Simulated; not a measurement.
# HfRu: checking dH/dP = V

Theory: DFT PBEsol, scalar-relativistic, plane waves, PAW. (420 eV cutoff, 14×14×14 k-mesh, Gaussian smearing of 0.10 eV, no spin polarisation)

The relaxed crystal:

```
CELL_PARAMETERS angstrom
3.20877 0.00000 0.00000
0.00000 3.20877 0.00000
0.00000 0.00000 3.20877
ATOMIC_POSITIONS crystal
Hf 0.00000 0.00000 0.00000
Ru 0.50000 0.50000 0.50000
```

Cell and atoms were relaxed at each target pressure within the start's symmetry (Pm-3m), at zero temperature; other phases can be more stable under pressure. H = E + PV with P the target; E is the free energy at the smearing used, whose derivative the pressure is, per atom and counted from zero pressure.

Spin–orbit coupling is left out, which can shift energies with elements as heavy as these.

| P (GPa) | V (Å³/atom) | E − E0 (meV) | H − H0 (meV) |
| --- | --- | --- | --- |
| 0 | 16.519 | 0.0 | 0.0 |
| 2 | 16.372 | 0.9 | 205.3 |
| 5 | 16.147 | 5.8 | 509.7 |
| 10 | 15.821 | 21.0 | 1008.5 |
| 20 | 15.253 | 73.6 | 1977.7 |
| 40 | 14.353 | 239.6 | 3822.9 |

**Question.** Thermodynamics gives dH/dP = V along a relaxed path. Integrate V over P by the trapezoid rule and compare with the computed enthalpies.

**Answer.** With 1 eV/Å³ = 160.22 GPa, each step adds the mean volume times ΔP / 160.22:
```csv
P (GPa),∫V dP (meV),H − H0 (meV),difference (meV)
2,205.3,205.3,0.0
5,509.7,509.7,0.1
10,1008.6,1008.5,0.1
20,1978.3,1977.7,0.7
40,3826.2,3822.9,3.2
```

V(P) curves upward, so the trapezoid rule runs high; integrating a smooth curve through the same points (P as a polynomial of degree 4 in ln V) puts that excess at about 3.1 meV at 40 GPa, against the 3.2 meV found.

**Question.** At 40 GPa, how much of the enthalpy change is stored energy and how much is the PV term?

**Answer.** E rises by 240 meV/atom and PV is 40 × 14.353 / 160.22 = 3583 meV/atom, so PV makes 94 % of ΔH. So between rival structures at high pressure a small difference in volume can outweigh the difference in energy: 1 % of this volume is worth 35.8 meV/atom at this pressure.

**Question.** What bulk modulus do the lowest pressures give?

**Answer.** From the pressures that the runs reached, -2.06 GPa (16.684 Å³) and 1.93 GPa (16.372 Å³), B = −ΔP/Δln V = 3.99 / 0.0189 = 211 GPa, a mean over that range.

Time and hardware: 7 of the runs behind this (inputs of 2 atoms) took 4.5 to 29 s of wall time each (median 8 s), on one thread of AMD EPYC 9R45 (Zen 5) or Arm Neoverse V2. For example: PBEsol cell relaxation, 29 s. Launch command of the longest: `dft run input.yaml --threads 1 --pin off --max-ram 3072MiB --backend cpu --events-out ev --progress --plain --runs-dir out`. The hosts were shared, and the program was a development build.
